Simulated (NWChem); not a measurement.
# C2H2Cl2 (trans-1,2-dichloroethylene) at B3LYP/def2-SVPD

What is the vertical electron affinity of C2H2Cl2 (trans-1,2-dichloroethylene) at B3LYP/def2-SVPD? 

The results are computed with NWChem 7.3.0.

4 further runs of the same task are left out: 4 set aside as unsound or not needed. Runs told in other sessions of the task aren't counted.

**Experimental background.**

Q: How strongly does each isomer bind a positron?
A: Resonant annihilation in low-pressure gas gives binding energies of 66 ± 10 meV for the cis isomer and 14 ± 3 meV for the trans isomer [1]. The cis error bar is large because of additional uncertainties in the measurement [1].

Q: What is the dipole moment?
A: Reference works give 1.90 D [2] and 1.89 D [3] for the cis isomer. In the trans isomer the dipole vanishes by symmetry.

Q: What is the polarisability?
A: A reference work gives a mean electronic polarisability of 7.78 × 10⁻²⁴ cm³ [5]. This is an older value and not a fine test of a calculation.

Q: Where does ionisation begin?
A: Photoelectron spectra taken at 22.3 eV show signal from about 9.5 eV for both isomers, due to ionisation into the X state of the cation [4]. This onset lies below the vertical ionisation energy, which is what a calculation at the fixed neutral geometry gives.

Q: Where does the molecule absorb in the ultraviolet?
A: The broad absorption peaks near 190 nm (6.5 eV) for cis and near 200 nm (6.2 eV) for trans, as quoted from earlier work [4]. Its assignment to a π → π* transition draws on calculated excitation energies [4]. A band maximum is only an approximate measure of the vertical excitation energy.

Sources

[1] "Effect of chlorination on positron binding to hydrocarbons: experiment and theory" (2021, arXiv:2104.05338)
[2] a printed reference work, on selected electric dipole moments of small molecules
[3] a printed reference work, on dipole moments and molecular geometry
[4] "Ultrafast photochemical processes in 1,2-dichloroethene measured with a universal XUV probe" (2024, doi:10.1039/d4cp02952f)
[5] a printed reference work, on dielectric and polar properties of organic molecules

The runs below aren't set against these values.

## (1) The structure to begin with

The species is C2H2Cl2 (6 atoms), meant as a singlet with charge 0. As SMILES, `Cl/C=C/Cl`. Geometry: relaxed at PBE0-D4/def2-TZVP.

Bond lengths: Cl1–C2 1.714 Å, C2–C3 1.322 Å, C3–Cl4 1.714 Å, C2–H5 1.082 Å, C3–H6 1.082 Å. Angles: Cl1–C2–C3 121.7°, C2–C3–Cl4 121.7°, Cl1–C2–H5 114.9°, C3–C2–H5 123.4°, C2–C3–H6 123.4°, Cl4–C3–H6 114.9°.

## (2) Energy and forces at B3LYP/def2-SVPD

Input file input.nw:

```
start input
title "C2H2Cl2 gradient"
memory total 2200 mb

geometry units angstroms noautosym nocenter noautoz
   Cl    1.726250   -0.267740    1.230110
   C     0.613530   -0.235150   -0.073010
   C    -0.613540    0.235140    0.072990
   Cl   -1.726280    0.267740   -1.230080
   H     0.994090   -0.624970   -1.007430
   H    -0.994050    0.624960    1.007430
end

basis "ao basis" spherical bse
   * library def2-SVPD
end

dft
   xc b3lyp
   grid fine
   convergence energy 1e-08
   maxiter 100
   mulliken
   print medium
end

task dft gradient
```

The run is started by

```sh
$ nwchem input.nw > input.out
```

Standard output, cut to the lines that bear on the results:

```text
[...]
          Wavefunction type:  closed shell.
          No. of atoms     :     6
          No. of electrons :    48
[...]
          Charge           :     0
          Spin multiplicity:     1
[...]
          AO basis - number of functions:   110
[...]
              XC Information
              --------------
                         B3LYP Method XC Potential
                     Hartree-Fock (Exact) Exchange  0.200
                        Slater Exchange Functional  0.800 local
                    Becke 1988 Exchange Functional  0.720 non-local
              Lee-Yang-Parr Correlation Functional  0.810
                  VWN I RPA Correlation Functional  0.190 local
[...]
 d= 0,ls=0.0,diis     1   -997.4284566693 -1.17D+03  1.43D-02  5.36D-01     2.0
[...]
 d= 0,ls=0.0,diis     8   -997.4838540177 -8.03D-10  1.13D-06  6.09D-09    13.6
         Total DFT energy =     -997.483854017705
      One electron energy =    -1724.455050115850
           Coulomb energy =      618.369097230525
    Exchange-Corr. energy =      -68.052908701659
 Nuclear repulsion energy =      176.655007569279
[...]
      Total Density - Mulliken Population Analysis
     ---------------------------------------------
    Atom       Charge   Shell Charges
 -----------   ------   -------------------------------------------------------
    1 Cl  17    17.36   2.00  1.98  1.30  0.64  0.03  5.93  2.17  3.02  0.20  0.04  0.05
    2 C    6     5.56   1.98  0.96 -0.11 -0.11  2.07  0.69  0.04  0.04
    3 C    6     5.56   1.98  0.96 -0.11 -0.11  2.07  0.69  0.04  0.04
    4 Cl  17    17.36   2.00  1.98  1.30  0.64  0.03  5.93  2.17  3.02  0.20  0.04  0.05
    5 H    1     1.08   0.76  0.28  0.02  0.02
    6 H    1     1.08   0.76  0.28  0.02  0.02
[...]
  wavefunction    = closed shell
                         DFT ENERGY GRADIENTS
    atom               coordinates                        gradient
                 x          y          z           x          y          z
   1 Cl      3.262139  -0.505955   2.324571   -0.009625   0.000631  -0.009997
   2 C       1.159404  -0.444369  -0.137969   -0.002761   0.002191   0.004457
   3 C      -1.159422   0.444350   0.137931    0.002750  -0.002190  -0.004465
   4 Cl     -3.262196   0.505955  -2.324514    0.009633  -0.000632   0.010007
   5 H       1.878558  -1.181022  -1.903767   -0.002026   0.002070   0.004954
   6 H      -1.878482   1.181003   1.903767    0.002029  -0.002071  -0.004956
[...]
```

It took 18 s on 1 thread of Intel Xeon 6975P-C (Granite Rapids), shared host; peak memory 0.13 GiB.

## (3) The doublet anion: the energy at UB3LYP/def2-SVPD

Input file c2h2cl2.xyz:

```xyz
6
C2H2Cl2 B3LYP
Cl     1.726250    -0.267740     1.230110
C      0.613530    -0.235150    -0.073010
C     -0.613540     0.235140     0.072990
Cl    -1.726280     0.267740    -1.230080
H      0.994090    -0.624970    -1.007430
H     -0.994050     0.624960     1.007430
```

Input file c2h2cl2.nw:

```
start c2h2cl2
title "C2H2Cl2 B3LYP"
memory 2200 mb
charge -1

geometry noautosym nocenter noautoz
   load format xyz c2h2cl2.xyz
end

basis spherical bse
   * library def2-SVPD
end

dft
   xc b3lyp
   mult 2
   grid fine
   convergence energy 1e-08
   iterations 100
   mulliken
   print medium
end

task dft energy
```

The run is started by

```sh
$ nwchem c2h2cl2.nw > c2h2cl2.out
```

Standard output, cut to the lines that bear on the results:

```text
[...]
          Wavefunction type:  spin polarized.
          No. of atoms     :     6
          No. of electrons :    49
[...]
          Charge           :    -1
          Spin multiplicity:     2
[...]
          AO basis - number of functions:   110
[...]
              XC Information
              --------------
                         B3LYP Method XC Potential
                     Hartree-Fock (Exact) Exchange  0.200
                        Slater Exchange Functional  0.800 local
                    Becke 1988 Exchange Functional  0.720 non-local
              Lee-Yang-Parr Correlation Functional  0.810
                  VWN I RPA Correlation Functional  0.190 local
[...]
 d= 0,ls=0.0,diis     1   -997.1647741313 -1.17D+03  9.98D-01  4.44D-01     3.0
[...]
 d= 0,ls=0.5,diis    31   -997.4386972462 -7.45D-09  1.66D-06  3.01D-09    76.2
[...]
         Total DFT energy =     -997.438697251232
      One electron energy =    -1734.870943613671
           Coulomb energy =      629.111410031740
    Exchange-Corr. energy =      -68.334171238580
 Nuclear repulsion energy =      176.655007569279
[...]
      Total Density - Mulliken Population Analysis
     ---------------------------------------------
    Atom       Charge   Shell Charges
 -----------   ------   -------------------------------------------------------
    1 Cl  17    17.60   2.00  1.98  1.28  0.64  0.05  5.93  2.17  3.09  0.30  0.05  0.11
    2 C    6     5.70   1.98  0.92 -0.13 -0.08  2.14  0.70  0.04  0.11
    3 C    6     5.70   1.98  0.92 -0.13 -0.08  2.14  0.70  0.04  0.11
    4 Cl  17    17.60   2.00  1.98  1.28  0.64  0.05  5.93  2.17  3.09  0.30  0.05  0.11
    5 H    1     1.20   0.76  0.30  0.03  0.11
    6 H    1     1.20   0.76  0.30  0.03  0.11
[...]
      <S2> =      0.7535 (Exact =     0.7500)
[...]
```

Wall time 80 s (1 thread of Intel Xeon 6975P-C (Granite Rapids), shared host); peak memory 0.12 GiB.

## (4) Outcome

Level: B3LYP/def2-SVPD.

| quantity | value |
| --- | --- |
| singlet C2H2Cl2: total energy | -997.48385 Eh |
| singlet C2H2Cl2: dipole moment | 0.00 D |
| singlet C2H2Cl2: HOMO energy | -7.23 eV |
| singlet C2H2Cl2: LUMO energy | -0.95 eV |
| singlet C2H2Cl2: HOMO–LUMO gap | 6.28 eV |
| singlet C2H2Cl2: largest force on an atom | 0.715 eV/Å |
| doublet anion: total energy | -997.43870 Eh |
| doublet anion: HOMO energy (highest over α and β) | 3.37 eV |
| doublet anion: LUMO energy (lowest over α and β) | 4.42 eV |
| doublet anion: ⟨S²⟩ | 0.753 |
| vertical electron affinity (to the doublet anion) | -1.229 eV |

The anion lies 1.23 eV (28 kcal/mol) above the neutral: the electron isn't bound at this level, and such a value depends on the basis. The largest force (singlet C2H2Cl2) is 0.71 eV/Å: the shape isn't a stationary point for this species at this level. Mulliken charges (singlet C2H2Cl2) run from -0.36 on Cl1 to +0.44 on C2; in a basis this large or diffuse they mean little. Mulliken charges (doublet anion) run from -0.60 on Cl1 to +0.30 on C2; in a basis this large or diffuse they mean little. The HOMO (doublet anion) lies at positive energy, 3.37 eV, from the functional's self-interaction, a short basis or an electron that isn't bound; only total energies against the neutral tell.
